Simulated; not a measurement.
# Candidates for a gate dielectric

Plane-wave DFT, PBEsol, scalar-relativistic PAW potentials, cutoff 420 eV, no spin-orbit coupling; no spin polarisation. Relaxed crystals; ε∞, Born charges and zone-centre modes by linear response, the static permittivity ε0 as ε∞ plus the sum over polar modes (harmonic, 0 K, means of the diagonal; stability checked at Γ only), gaps on the k mesh. A strong mode gives over 5 % of ε0 − ε∞.

| crystal | k mesh | gap (eV) | ε∞ | largest Born charge (e) | lowest strong polar mode (cm⁻¹) | ε0 |
| --- | --- | --- | --- | --- | --- | --- |
| Al₂O₃ (R-3c) | 6×6×6 | 6.03 | 3.28 | 2.97 | 383 | 10.4 |
| BN (F-43m) | 12×12×12 | 4.30 | 4.63 | 1.90 | 1047 | 6.9 |
| AlN (P6_3mc) | 12×12×6 | 4.09 | 4.57 | 2.58 | 605 | 8.7 |
| SiO₂ (Ima2) | 6×6×6 | 5.72 | 2.01 | 3.25 | 387 | 3.4 |
| YOF (R-3m) | 6×6×6 | 4.96 | 3.48 | 3.69 | 227 | 13.0 |
| Ta₂O₅ (C2/c) | 6×6×4 | 3.18 | 5.66 | 7.21 | 194 | 32.5 |

The lattice part ε0 − ε∞ is a sum over polar modes of terms that go as (mode charge)²/(Mω² V), with M the moving mass and V the cell volume. Mω² is the mode's spring constant, so weak springs, large Born charges and dense packing raise it. It is largest in Ta₂O₅ (C2/c) (26.8), which also has the lowest strong polar mode.

Problem. How thick may each film be at an equivalent oxide thickness of 1 nm, and which holds back direct tunnelling best?

Solution. A film of permittivity κ = ε0 and thickness t has the capacitance of SiO₂ (κ = 3.9) of thickness t × 3.9/κ, so t = κ/3.9 nm: Al₂O₃ (R-3c) 2.7 nm, BN (F-43m) 1.8 nm, AlN (P6_3mc) 2.2 nm, SiO₂ (Ima2) 0.9 nm, YOF (R-3m) 3.3 nm, Ta₂O₅ (C2/c) 8.3 nm. The tunnelling current falls as exp(−2t√(2m*Φ)/ħ), so at fixed capacitance the exponent goes as κ√(m*Φ). Band offsets and tunnelling masses weren't computed; with a barrier in proportion to the gap and equal masses the measure is κ√E_g: Ta₂O₅ (C2/c) 58, YOF (R-3m) 29, Al₂O₃ (R-3c) 26, AlN (P6_3mc) 18, BN (F-43m) 14, SiO₂ (Ima2) 8. By it Ta₂O₅ (C2/c) leads, with the highest κ too. A real choice also needs offsets of over 1 eV to both bands of the channel, stability against it, and few traps; Kohn–Sham gaps are too small and ε∞ somewhat too large, and films are often amorphous or of another phase. Values over 25 (Ta₂O₅ (C2/c)) rest on soft modes, whose harmonic frequency hangs on volume and functional, and can be off by tens of per cent or more; films over some 5 nm leak through traps and over the barrier rather than by direct tunnelling, and let the drain field fringe into a short channel.

Cost: about 150 core-minutes for the runs cited, on Intel Xeon Platinum 8488C (Sapphire Rapids), Arm Neoverse V1, Arm Neoverse V2 and other processors (shared hosts).